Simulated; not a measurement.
**YS: under pressure**

The task here is to estimate one member of a computed series from the others.

Method: DFT PBEsol, scalar-relativistic, plane waves, PAW.

1 further run of the same task is left out (set aside as unsound or not needed).

## The starting structure

It takes space group Fm-3m (No. 225, cubic). Conventional cell: a = 5.460 Å, b = 5.460 Å, c = 5.460 Å, α = 90.00°, β = 90.00°, γ = 90.00°. Y (site symmetry m-3m) has 6 S at 2.73 Å in its first shell of neighbours. Around S (site symmetry m-3m) lie 6 Y at 2.73 Å.

As a file:

```cif
data_structure
_symmetry_space_group_name_H-M 'P 1'
_symmetry_Int_Tables_number 1
_cell_length_a 3.8611
_cell_length_b 3.8611
_cell_length_c 3.8611
_cell_angle_alpha 60.000
_cell_angle_beta 60.000
_cell_angle_gamma 60.000
_cell_volume 40.70
loop_
_atom_site_label
_atom_site_type_symbol
_atom_site_fract_x
_atom_site_fract_y
_atom_site_fract_z
_atom_site_occupancy
Y1 Y 0.50000 0.50000 0.50000 1
S1 S 0.00000 0.00000 0.00000 1
```

This cell was relaxed beforehand with the same method: volume 20.35 Å³/atom, gap on the mesh none (metal).

Set-up of the first run:

Input file input.yaml:

```yaml
crystal:
  lattice:
    - [0.0, 2.7387514828, 2.7387514828]
    - [2.7387514828, 0.0, 2.7387514828]
    - [2.7387514828, 2.7387514828, 0.0]
  atoms:
    - { symbol: "Y", position: [0.5, 0.5, 0.5] }
    - { symbol: S, position: [0.0, 0.0, 0.0] }
basis:
  ecutwfc: 420
kpoints:
  mp_grid: { grid: [14, 14, 14] }
hamiltonian:
  xc: pbesol
scf:
  occupations: { method: gaussian, width: 0.1 }
output:
  forces: true
  stress: true
  eigenvalues: true
relax:
  adjacent_minimum: "off"
  f_tol: 0.008
  max_steps: 50
  cell: { stress_tol: 0.08, p_target: -1.0 }
```

Launch:

```bash
$ dft run input.yaml --threads 1 --pin off --max-ram 2560MiB --backend cpu --events-out ev --progress --plain --runs-dir out
```

Among the steps run: Relaxing at -1 GPa; Target pressure 1 GPa; Target pressure 4 GPa; 12 GPa; Target pressure 25 GPa; 50 GPa; Target pressure 90 GPa.

One table of the session follows, with a row left open; its other results are not shown here.

It belongs to the step «Volume, cell and gap against pressure». Lengths are those of the vectors of the cell that was run:

| P (GPa) | V (Å³/atom) | a (Å) | b (Å) | c (Å) | ΔH (eV/atom) |
| --- | --- | --- | --- | --- | --- |
| -1 | 20.54 | 3.873 | 3.873 | 3.873 | -0.128 |
| 0 | 20.35 | 3.861 | 3.861 | 3.861 | 0.000 |
| 1 | 20.14 | 3.848 | 3.848 | 3.848 | 0.126 |
| 4 | ? | ? | ? | ? | ? |
| 12 | 18.51 | 3.741 | 3.741 | 3.741 | 1.449 |
| 25 | 17.19 | 3.650 | 3.650 | 3.650 | 2.894 |
| 50 | 15.52 | 3.527 | 3.527 | 3.527 | 5.437 |
| 90 | 13.84 | 3.396 | 3.396 | 3.396 | 9.082 |

Estimate the missing values for P (GPa) = 4.

Worked estimate for «V (Å³/atom)». A straight line through the neighbours (1, 20.14) and (12, 18.51) gives 20.14 + (18.51 − 20.14) × (4 − 1) / (12 − 1) = 19.70; a parabola fitted to 4 rows on both sides gives 19.66.

As computed: V (Å³/atom): 19.62; a (Å): 3.814; b (Å): 3.814; c (Å): 3.814; ΔH (eV/atom): 0.499. In «V (Å³/atom)» the line misses by +0.08 and the parabola by +0.04.

ΔH is E + PV over the energy at zero pressure; a, b and c are the vectors of the computed cell. 

Caveats from the session: Spin polarisation is off in the runs that give these values; a magnetic solution could lie lower.

Cost: 7 of the runs behind this (inputs of 2 atoms) needed 7.3 to 16 s of wall time each (median 10 s), on one thread of Arm Neoverse V1. The hosts were shared with other jobs. The program was a development build.
